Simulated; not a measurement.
**Relaxing InGaAs$_{2}$**

These are results of an electronic-structure code, DFT PBEsol, scalar-relativistic, plane waves, PAW, not measurements. Run with 420 eV cutoff, 12×12×10 k-mesh, Gaussian smearing of 0.10 eV, no spin polarisation.

What was changed: uniaxial strain along c, with a, b and atoms relaxed: -2.0 %.

Command:

```bash
dft run input.yaml --threads 1 --pin off --max-ram 2560MiB --backend cpu --events-out ev --progress --plain --runs-dir out
```

Input:

```yaml
crystal:
  lattice:
    - [4.1648368384, 0.0, 0.0]
    - [0.0, 4.1648368384, 0.0]
    - [0.0, 0.0, 5.7859178787]
  atoms:
    - { symbol: In, position: [0.0, 0.0, 0.5] }
    - { symbol: Ga, position: [0.5, 0.5, 0.0] }
    - { symbol: As, position: [0.5, 0.0, 0.7698409946] }
    - { symbol: As, position: [0.0, 0.5, 0.2301590054] }
basis:
  ecutwfc: 420
kpoints:
  mp_grid: { grid: [12, 12, 10] }
hamiltonian:
  xc: pbesol
scf:
  occupations: { method: gaussian, width: 0.1 }
output:
  forces: true
  stress: true
  eigenvalues: true
relax:
  adjacent_minimum: "off"
  f_tol: 0.008
  max_steps: 40
  cell: { stress_tol: 0.015, fix: [c, angles] }
```

F is the free energy. Steps run on the plane waves of an earlier cell, but the last one, and at times one on the way, on a freshly chosen basis, so a repeated geometry can differ a little in energy. The held parts of the cell keep their stress, so P needn't end at zero.

Steps:

```
step F − F(1) (eV) largest force component (eV/Å) V (Å³/atom) P (GPa)
   1         0.0000                           0.014       25.090     0.62
   2        -0.0002                           0.023       25.193     0.35
   3        -0.0002                           0.005       25.186     0.38
   4        -0.0003                           0.005       25.186     0.38
```

Relaxed structure:

```xyz
4
Lattice="4.1727 0.0000 0.0000 0.0000 4.1727 0.0000 0.0000 0.0000 5.7859" Properties=species:S:1:pos:R:3 pbc="T T T"
In    0.0000    0.0000    2.8930
Ga    2.0864    2.0864    0.0000
As    2.0864    0.0000    4.4548
As    0.0000    2.0864    1.3311
```

Symmetry: P-4m2, No. 115, tetragonal system. The conventional cell has a = 4.173 Å, b = 4.173 Å, c = 5.786 Å, α = 90.00°, β = 90.00°, γ = 90.00°. In (site symmetry -4m2) is surrounded by 4 As at 2.61 Å. Ga (site symmetry -4m2) has 4 As at 2.47 Å as nearest neighbours. As (site symmetry 2mm) is surrounded by 2 Ga at 2.47 Å and 2 In at 2.61 Å.

The run converged. Time: 2.6 min on 1 thread of AMD EPYC 7R43 64-Core Processor (Zen 3) (shared host), peak memory 0.76 GiB.